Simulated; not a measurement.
Below is a relaxed structure of ZrTiN₂. It was relaxed at this level from a Materials Project cell.

Level of theory: DFT PBE, scalar-relativistic, plane waves, PAW. Cutoff 420 eV, Γ-centred mesh, Gaussian smearing, no spin polarisation.

```
Zr Ti N
1.0
     3.15073    0.00000    0.00000
     0.00000    3.15073    0.00000
     0.00000    0.00000    4.43519
Zr Ti N
1 1 2
Direct
  0.00000 0.00000 0.00000
  0.50000 0.50000 0.50000
  0.00000 0.00000 0.50000
  0.50000 0.50000 0.00000
```

Energies over the elements count from the elements' standard structures at the same level (N₂ as a molecule), with no fitted energy shifts.

(1) What space group does it have?

(2) What is its formation energy per atom?

(3) Is it a metal?

Answers

(1) P4/mmm (No. 123), with Zr and Ti ordered on rock salt sites. Conventional cell: a = 3.151 Å, c = 4.435 Å. Zr has 6 N at 2.22–2.23 Å, 8 Ti at 3.14 Å and 4 Zr at 3.15 Å; around Ti lie 6 N at 2.22–2.23 Å, 8 Zr at 3.14 Å and 4 Ti at 3.15 Å; N on its first site is surrounded by 2 Zr at 2.22 Å and 4 Ti at 2.23 Å; around N on its second site lie 2 Ti at 2.22 Å and 4 Zr at 2.23 Å.

(2) −1.65 eV/atom.

(3) Yes, bands cross the Fermi level on the 14×14×10 mesh.

The last run used a 14×14×10 mesh (in the run's order of axes) for its 4-atom cell and Gaussian smearing of 0.10 eV. A structure relaxed within its symmetry needn't be a true minimum. Another cell of ZrTiN2 relaxed alike, in R-3m (a Materials Project cell), lies 27 meV/atom lower, so this cell isn't the stable form at this level.

Wall time of the runs with 4 atoms in the input, where recorded: PBE single point, 7 s; PBE cell relaxation (2 runs), 70 s to 3.2 min each. They ran on one thread of Intel Xeon Platinum 8259CL (Skylake/Cascade Lake). Launch command: `dft run input.yaml --threads 1 --pin off --max-ram 2560MiB --backend cpu --events-out ev --progress --plain --runs-dir out`. This isn't a like-for-like benchmark. The hosts were shared, and the program was a development build.
